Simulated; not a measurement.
**CuS: calculated against measured nuclear parameters**

Cell of run 1: a structure deposited in the COD, atoms as given.

Space group Cmcm (No. 63); a = 3.7630, b = 6.5680, c = 16.2250 Å.

```
site  Wyckoff  site symmetry       x       y       z
 Cu1       4c            m2m  0.5000  0.8623  0.2500
 Cu3       8f            m..  0.5000  0.8372  0.6070
  S7       4c            m2m  0.5000  0.8068  0.7500
  S9       8f            m..  0.5000  0.5008  0.5627
```

One atom of each set is listed; the run and its k-mesh use a cell of 12 atoms with edges of 3.78, 3.78, 16.23 Å.

All runs are DFT with the program (plane waves and PAW, scalar-relativistic unless spin–orbit coupling is named, Γ-centred meshes, Fermi–Dirac smearing) in this cell. Start moments of run 1 (μB): 1 on each Cu, none on the rest.

Run 1: PBE, parallel start moments, atoms as given; 420 eV, 14×14×3 k-points, smearing 0.05 eV.
Run 2: PBE, parallel start moments, atoms relaxed; 420 eV, 14×14×3 k-points, smearing 0.05 eV.
Run 3: r2SCAN, parallel start moments, at the relaxed atoms; 500 eV, 14×14×3 k-points, smearing 0.05 eV.
Run 4: LDA, parallel start moments, at the relaxed atoms; 420 eV, 14×14×3 k-points, smearing 0.05 eV.

Relaxed positions (PBE, cell held):

Cu1 (0.5000, 0.8936, 0.2500)
Cu3 (0.5000, 0.8430, 0.6082)
S7 (0.5000, 0.7755, 0.7500)
S9 (0.5000, 0.5081, 0.5650)

63Cu: I = 3/2, Q = -220.0 mb; Cu-65: I = 3/2, Q = -204.0 mb (Pyykkö 2018). C_Q = eQV_zz/h. Zero-field lines follow from the quadrupole Hamiltonian.

Q: Give NQR line of 63Cu (threefold site), NQR line of Cu-65 (threefold site), NQR line of 63Cu (fourfold site) for each run, and set them against experiment.

A: 

```
                          quantity  unit  measured  run 1  run 2  run 3  run 4
 NQR line of 63Cu (threefold site)   MHz     14.88   12.1   11.3   14.4   11.0
NQR line of Cu-65 (threefold site)   MHz     13.77   11.2   10.5   13.4   10.2
  NQR line of 63Cu (fourfold site)   MHz      1.87   1.93   2.12   2.51   1.98
```

For the NQR line of 63Cu (threefold site), the closest is run 3 (-3 %), the farthest run 4 (-26 %). For the NQR line of Cu-65 (threefold site), the closest is run 3 (-3 %), the farthest run 4 (-26 %). For the NQR line of 63Cu (fourfold site), the closest is run 1 (+3 %), the farthest run 3 (+34 %).

**Where the measured values come from.**

“Phase transition and anomalous electronic behavior in layered dichalcogenide CuS (covellite) probed by NQR”, 2008, arxiv:0809.0560 reports, for a powder: NQR line of 63Cu (threefold site) 14.88 MHz at 4.2 K; NQR line of Cu-65 (threefold site) 13.77 MHz at 4.2 K; NQR line of 63Cu (fourfold site) 1.87 MHz at 4.2 K. On the NQR line of 63Cu (fourfold site): broad line (about 150 kHz) close to the spectrometer's lower frequency limit; site assignment made by the authors.

The runs hold the atoms at rest, while the measurements include thermal motion.

In run 3 the program didn't check the stability of the electronic state in full, so a lower one may lie near. In runs 1, 2, 3, 4 there is no gap above 0.1 eV, so the gradients can move by 10 % or more with the k-mesh. In runs 1, 2, 3, 4 the start moments die out. In run 1 the atoms aren't at the calculated equilibrium (largest force 1.0 eV/Å). The cell isn't the equilibrium one in run 4 (calculated pressure -6 GPa), and the entry's cell may itself be off.

Timing: 4 timed runs behind this (inputs of 12 atoms) took 77 s to 5 min of wall time each, on 4 threads of Intel Xeon 6975P-C (Granite Rapids). Launch command: `dft run input.yaml --threads 4 --pin off --max-ram 8192MiB --backend cpu --events-out ev --progress --plain --runs-dir out`. The hosts were shared, so the times are rough. The program was a development build.
